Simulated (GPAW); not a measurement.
Write an ASE script for GPAW 26.7.0 that does the following.

* Task: relaxation of cell and atoms
* Functional: PBEsol
* Dispersion: D4
* Potentials or basis: PAW data sets generated in the run's folder for this functional
* Cutoff: 600 eV
* Basis: pw
* k mesh: 8 × 8 × 8
* Occupations: fermi-dirac, width 0.05 eV
* Spin: no spin polarisation
* Maxiter: 150
* Optimizer: BFGS
* Fmax: 0.02 eV/Å
* Max steps: 60
* Convergence: density=1e-05 forces=0.0001

The system is Sn.

```
CELL_PARAMETERS angstrom
-1.72654 1.77555 2.33834
1.72654 -1.77555 2.33834
1.72654 1.77555 -2.33834
ATOMIC_POSITIONS crystal
Sn 0.00000 0.00000 0.00000
```

This isn't the form of Sn at room conditions, which is tetragonal (white tin).

The input as run:

run.py

```python
from ase import Atoms
from ase.calculators.mixing import SumCalculator
from ase.filters import FrechetCellFilter
from ase.io import write
from ase.optimize import BFGS
from dftd4.ase import DFTD4
from gpaw import GPAW, PW, setup_paths

setup_paths.insert(0, '.')

atoms = Atoms(['Sn'],
              cell=[[-1.726539, 1.775547, 2.338342],
                    [1.726539, -1.775547, 2.338342],
                    [1.726539, 1.775547, -2.338342]],
              scaled_positions=[[0.0, 0.0, 0.0]],
              pbc=True)

calc = GPAW(mode=PW(600),
            xc='PBEsol',
            kpts={'size': (8, 8, 8), 'gamma': True},
            occupations={'name': 'fermi-dirac', 'width': 0.05},
            nbands=14,
            convergence={'density': 1e-05, 'forces': 0.0001},
            maxiter=150,
            txt='gpaw.txt')
atoms.calc = SumCalculator([calc, DFTD4(method='pbesol')])
opt = BFGS(FrechetCellFilter(atoms), trajectory='relax.traj', logfile='-')
done = opt.run(fmax=0.02, steps=60)
calc.write('gs.gpw')
write('result.traj', atoms)
print('Converged:', done)
print('Cell:', atoms.cell.cellpar().round(4))
print('Volume:', round(atoms.get_volume(), 4))
print(atoms.get_scaled_positions().round(5))
```

Potentials or basis: PAW data sets generated in the run's folder for this functional, pw.

Launch:

```console
$ gpaw-setup -f PBEsol Sn
$ OMP_NUM_THREADS=1 python run.py
```

Results of the run:

```json
{
 "Relaxed volume": "25.44 Å³/atom",
 "Relaxed cell": "a = 3.235 Å, b = 3.235 Å, c = 3.235 Å, α = 114.27°, β = 115.50°, γ = 99.12°",
 "Space group after relaxing (to 0.05 Å)": "Immm (No. 71)",
 "Energy gained by relaxing": "72.5 meV/atom",
 "Ionic steps": "30",
 "Pressure after relaxing": "0.0 GPa",
 "Band gap on the k mesh": "none (metal or under the smearing width)",
 "Dispersion energy per atom": "-0.262 eV"
}
```

Caveat: the real-space grid changes only in steps as the cell moves; pairwise dispersion overbinds metals, which lowers pressure and volume.

Run time: 5.3 min on 1 thread of Arm Neoverse V2, on a shared host, peak memory 0.3 GiB.
